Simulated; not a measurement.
# LiHPd: levels along high-symmetry lines

```
Li H Pd
1.0
     2.77947    0.00000    0.00000
     0.00000    2.77947    0.00000
     0.00000    0.00000    3.90432
Li H Pd
1 1 1
Direct
  0.50000 0.50000 0.50000
  0.50000 0.50000 0.00000
  0.00000 0.00000 0.00000
```

Atom numbers follow the list: Li1, H2, Pd3.

The cell is the one relaxed in the Materials Project (mp-1018133), not relaxed further here; entries there can be hypothetical.

Spin polarisation is left out, and whether a magnetic state lies lower isn't shown here.

All numbers below come from DFT, LDA, all-electron LAPW, scalar-relativistic.

Numerical set-up: a Γ-centred 15×15×11 k mesh, Fermi–Dirac smearing of 0.03 eV, basis error target 1 meV/atom, no spin polarisation.

Points in fractions of the reciprocal vectors of this cell: Γ (0, 0, 0), X (0, 0.5, 0), M (0.5, 0.5, 0), Z (0, 0, 0.5), R (0, 0.5, 0.5), A (0.5, 0.5, 0.5). The path joins them by straight lines in the order Γ–X–M–Γ–Z–R–A–Z–X; legs that retrace an earlier one aren't tabulated. Energies are in eV from the Fermi level.

**Question.** Is there a gap?

**Answer.** none: bands cross the Fermi level, a metal.

**Question.** List the levels between -14 and 5 eV at the symmetry points.

**Answer.** 
Γ: -9.32, -4.95, -4.34, -2.07 (×2), -1.68, 1.31
X: -5.39, -5.01, -4.23, -3.67, -3.07, -1.88, 0.99
M: -8.05, -3.51 (×2), -2.68, -0.61, 1.48 (×2), 4.69
Z: -9.23, -4.92, -2.52, -2.40, -2.21 (×2), -1.67
R: -5.46, -4.79, -4.52, -3.04, -2.05, -1.96, -0.15, 3.12
A: -8.16, -4.05 (×2), -1.93, -0.60, 4.20 (×2), 4.45

The run behind this (3 atoms in its input) needed 43 s of wall time on one thread (processor not recorded). The program was a development build.
